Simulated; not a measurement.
**What is wrong with this input? (NbAs2)**

Intended: NbAs2, r2SCAN, plane waves and PAW. The input:

```yaml
crystal:
  lattice:
    - [4.684, -1.698, 0.0]
    - [4.684, 1.698, 0.0]
    - [-3.83093, 0.0, 6.79326]
  atoms:
    - { symbol: Nb, position: [0.1574, 0.1574, 0.1965] }
    - { symbol: Nb, position: [0.8426, 0.8426, 0.8035] }
    - { symbol: As, position: [0.4059, 0.4059, 0.1084] }
    - { symbol: As, position: [0.5941, 0.5941, 0.8916] }
    - { symbol: As, position: [0.86, 0.86, 0.472] }
    - { symbol: As, position: [0.14, 0.14, 0.528] }
basis:
  ecutwfc: 110
kpoints:
  mp_grid: { grid: [12, 12, 6] }
hamiltonian:
  xc: r2scan
scf:
  occupations: { method: gaussian, width: 0.1 }
  max_iter: 94
output:
  forces: true
  stress: true
  eigenvalues: true
```

Command:

```bash
dft run input.yaml --threads 1 --pin off --max-ram 2560MiB --backend cpu --events-out ev --progress --plain --runs-dir out
```

From the log (HF is the Harris–Foulkes energy, dr2 the density residual in eV):

```text
Pseudopotential: Nb, paw, valence charge 13, recommended cutoff 500 eV (meta_gga)
Pseudopotential: As, paw, valence charge 15, recommended cutoff 500 eV (meta_gga)
Crystal: 6 atoms, lattice volume = 108.059 Å³
Basis set: ecut = 110 eV, 277 PW (Γ), exchange–correlation on 72×72×108 points (64 copies of the dense FFT grid, shifted against one another)
Bands: 52, of which v1, the nominal top of the filled ones, is band 43 counted from 1 (42 counted from 0)
Symmetry: 4 space group operations
Space group: C2/m (ITA 12), of the structure as read, at distance tolerance 4.8e-5 Å
k-points: 242 of 864
PAW frozen core: Nb, regenerated for the run's functional (the file was generated under x = pbe(κ = 0.804, μ = 0.2195), c = pbe(β = 0.0667))
PAW frozen core: As, regenerated for the run's functional (the file was generated under x = pbe(κ = 0.804, μ = 0.2195), c = pbe(β = 0.0667))
Initial density: superposition of atomic densities, corrected by the library's trained network
SCF iter   1: HF=-28273.720860 eV  Δρ=3.27e-1  dr2=8.00e1  dr2_τ=1.29e1
SCF iter   2: HF=-28182.387716 eV  Δρ=1.91e-1  dr2=3.53e1  dr2_τ=3.83e-1
SCF iter   3: HF=-28170.139830 eV  Δρ=1.73e-1  dr2=8.36e1  dr2_τ=3.43e0
SCF iter   4: HF=-28154.585212 eV  Δρ=1.89e-2  dr2=3.71e-1  dr2_τ=3.77e-2
   ...
automatic band count: iteration 6 solves 51 bands in place of 52: the levels show a gap, and the empty bands left out lie too high to hold charge; the band table lists the bands solved (type scf.n_extra_bands for more)
SCF iter   9: HF=-28154.417739 eV  Δρ=9.08e-5  dr2=1.60e-5  dr2_τ=9.99e-7
SCF iter  10: HF=-28154.417735 eV  Δρ=1.69e-5  dr2=4.63e-7  dr2_τ=7.62e-9
SCF iter  11: F=-28154.417735 eV  HF=-28154.417735 eV  Δρ=5.12e-6  dr2=4.28e-8  dr2_τ=1.24e-9
SCF 1 converged in 11 iterations: F = -28154.417735 eV  dr2 = 4.28e-8
SCF converged after 11 iterations
Free energy (F): -28154.417735 eV
E sigma→0 (E₀):  -28154.417396 eV
Entropy (-TS):   -0.000678 eV (-0.113 meV/atom)
Fermi energy:    14.041259 eV
--- Forces (eV/Å), atoms counted from 1 ---
  atom   1  Nb    -0.49027887     0.00000000     0.01247450
  atom   2  Nb     0.49027887     0.00000000    -0.01247450
  atom   3  As     3.34810674     0.00000000     0.79191209
  atom   4  As    -3.34810674     0.00000000    -0.79191209
  atom   5  As    -5.23951063     0.00000000     1.44036819
  atom   6  As     5.23951063     0.00000000    -1.44036819
--- Stress (GPa, compression-positive) ---
       12.310203       0.000000      -6.657720
        0.000000     -34.779231       0.000000
       -6.657722       0.000000     -36.963863
  P = ⅓ Tr σ = -19.8110 GPa (-198.110 kbar)
```

Problem. Which fault does the input hold?
A. An atom left out of the cell, with fixed occupations
B. A key that the program doesn't know
C. An SCF threshold too tight for the iterations allowed
D. A cutoff far under the potentials' need
E. A charge on a gapped cell under fixed occupations

Solution. D. The plane waves can't represent the pseudo-wavefunctions. The cure is the recommended cutoff.

Fix (which also takes the iteration limit of the reference run):

```diff
 basis:
-  ecutwfc: 110
+  ecutwfc: 500
 scf:
-  max_iter: 94
```

Result of the mended run: a pressure of 1.25 GPa, a largest force of 0.171 eV/Å, no gap. The faulty run's energy lay 72.47 eV per atom higher.

The mended run took 5.4 min on 1 thread of AMD EPYC (Zen 3), with other jobs on the host, peak memory 1.5 GiB.